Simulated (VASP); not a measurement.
A run of VASP 6.6.1 is set up as follows.

File INCAR:

```
SYSTEM = NiO2
PREC     = Accurate       ! precision mode
ENCUT    = 520            ! plane-wave cutoff, eV
EDIFF    = 1E-7           ! SCF threshold, eV
ISMEAR   = -1             ! smearing method
SIGMA    = 0.05           ! smearing width, eV
LREAL    = .False.        ! projectors in reciprocal space
LASPH    = .True.         ! aspherical terms in the spheres
NELM     = 120            ! most SCF steps
ALGO     = Normal         ! electronic algorithm
ISIF     = 2              ! what is computed and relaxed
LWAVE    = .False.        ! write WAVECAR
LCHARG   = .False.        ! write CHGCAR
ISPIN    = 2              ! spin polarisation
MAGMOM   = 1 0 0          ! initial moments
LORBIT   = 11             ! projections on sites
LMAXMIX  = 4              ! l up to which the mixer works
GGA      = PE             ! functional
NBANDS   = 22             ! bands
```

The input KPOINTS:

```
Automatic mesh
0
Gamma
  11 11 6
  0 0 0
```

POSCAR

```
NiO2
1.0
    2.7987818650      0.0000000000      0.0000000000
   -1.3993909325      2.4238161948      0.0000000000
    0.0000000000      0.0000000000      4.6182730000
Ni O
1 2
Direct
    0.0205120000      0.0253300000      0.4928640000
    0.3270910000      0.6781210000      0.2919430000
    0.6816100000      0.3323840000      0.7119440000
```

Potentials or basis: VASP PAW PBE potentials, release 64 (Ni, O).

Command:

```sh
$ cat potpaw_PBE.64/Ni/POTCAR potpaw_PBE.64/O/POTCAR > POTCAR
$ mpirun -np 1 vasp_std > vasp.out
```

(1) What does it give for the largest force?

(2) Estimate the band gap on the k mesh.

Results:

(1) 1.695 eV/Å.

(2) 0.83 eV, indirect (least direct gap 1.09 eV).

Caveat: an odd mesh through Γ misses points on the zone boundary, where band edges often lie.

Timing: the PBE single point behind this (3 atoms in its input) took 5.7 min on one MPI rank of Intel Xeon Platinum 8488C (Sapphire Rapids). The host was shared, so the time is rough.
